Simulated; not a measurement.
# CdS with iodine replacing S: field gradients at two levels of theory

Cell: a supercell of CdS (wurtzite type, P6_3mc) built from a Materials Project structure (computed, not necessarily an observed phase), with the ions relaxed around the defect (PBE).

Space group P3m1 (No. 156); a = 8.3377, c = 13.5592 Å, γ = 120.00°.

| site | Wyckoff | site symmetry | x | y | z |
| --- | --- | --- | --- | --- | --- |
| Cd1 | 1a | 3m. | 0.0000 | 0.0000 | 0.2095 |
| Cd2 | 1a | 3m. | 0.0000 | 0.0000 | 0.7531 |
| Cd3 | 3d | .m. | 0.0010 | 0.5005 | 0.2481 |
| Cd4 | 3d | .m. | 0.0036 | 0.5018 | 0.7541 |
| Cd9 | 3d | .m. | 0.8313 | 0.1687 | 0.9959 |
| Cd10 | 3d | .m. | 0.8146 | 0.1854 | 0.5112 |
| Cd15 | 1b | 3m. | 0.3333 | 0.6667 | 0.0029 |
| Cd16 | 1b | 3m. | 0.3333 | 0.6667 | 0.5046 |
| I | 1a | 3m. | 0.0000 | 0.0000 | 0.4306 |
| S18 | 1a | 3m. | 0.0000 | 0.0000 | 0.9407 |
| S19 | 3d | .m. | 0.0035 | 0.5018 | 0.4372 |
| S20 | 3d | .m. | 0.0033 | 0.5016 | 0.9398 |
| S25 | 3d | .m. | 0.8294 | 0.1706 | 0.1847 |
| S26 | 3d | .m. | 0.8326 | 0.1674 | 0.6937 |
| S31 | 1b | 3m. | 0.3333 | 0.6667 | 0.1907 |
| S32 | 1b | 3m. | 0.3333 | 0.6667 | 0.6898 |

One atom of each set is listed.

First run. The numbers come from a DFT calculation (PBE, plane waves and PAW, scalar-relativistic, 420 eV cutoff, Γ-centred 3×3×2 k-points, Fermi–Dirac smearing 0.01 eV, cell charge +1).

```
site  V_zz (10²¹ V/m²)     η
 Cd1             16.81  0.00
 Cd2             -0.53  0.00
 Cd3              1.72  0.84
 Cd4             -1.40  0.78
 Cd9             -1.97  0.90
Cd10             12.59  0.12
Cd16             -2.15  0.00
   I             -1.24  0.00
 S19              2.51  0.23
 S20             -0.26  0.47
 S25              2.37  0.78
 S26              1.91  0.19
 S31             -0.50  0.00
 S32              0.59  0.00
```

Second run. The same atoms and settings, except that the functional is r2SCAN and the cutoff is 500 eV.

(1) What does the second run give?

Answers

(1) 

| site | V_zz | η | change of V_zz |
| --- | --- | --- | --- |
| Cd1 | 18.25 | 0.00 | +1.44 |
| Cd2 | -0.54 | 0.00 | -0.01 |
| Cd3 | 1.90 | 0.82 | +0.18 |
| Cd4 | -1.51 | 0.79 | -0.11 |
| Cd9 | -2.15 | 0.92 | -0.18 |
| Cd10 | 13.65 | 0.12 | +1.06 |
| Cd16 | -2.31 | 0.00 | -0.16 |
| I | -1.11 | 0.00 | +0.13 |
| S19 | 2.38 | 0.19 | -0.13 |
| S20 | -0.24 | 0.46 | +0.02 |
| S25 | 2.23 | 0.76 | -0.14 |
| S26 | 1.83 | 0.18 | -0.08 |
| S31 | -0.45 | 0.00 | +0.05 |
| S32 | 0.53 | 0.00 | -0.06 |

The largest change of V_zz is on Cd1, from 16.81 to 18.25. In per cent, |V_zz| changes by +3 to +10 on Cd, -11 on I, -10 to -4 on S (all sites that start above 0.5). The table leaves out 2 of the 16 sites, with |V_zz| up to 0.46; their tensors move by 0.03 at most along any direction. The statements above cover all sites.

The defect repeats with the cell of 32 atoms, so it feels its images: sites between two images don't show the values beside a lone defect, and zeros or small values of η there can come from the images' arrangement. Cd and S carry a gradient in the pure host already, so the values there aren't the defect's effect alone. The relaxation keeps the site symmetry 3m of the start, so the impurity can move only along its axis; a start off the site could end lower. A uniform background compensates the cell's charge. Without spin–orbit coupling the gradients at and beside I can be off by some per cent, at some sites by more.
For the second run: With these PAW files V_zz is typically within 2 to 3 % of all-electron values, but misses above 10 % occur on I.

Of two timed runs behind this (inputs of 32 atoms), the shorter needed 1.9 min of wall time and the longer 3.9 min, on 4 threads of Arm Neoverse V1. Launch command: `dft run input.yaml --threads 4 --pin off --max-ram 8192MiB --backend cpu --events-out ev --progress --plain --runs-dir out`. The machines were shared with other jobs. The program was a development build.
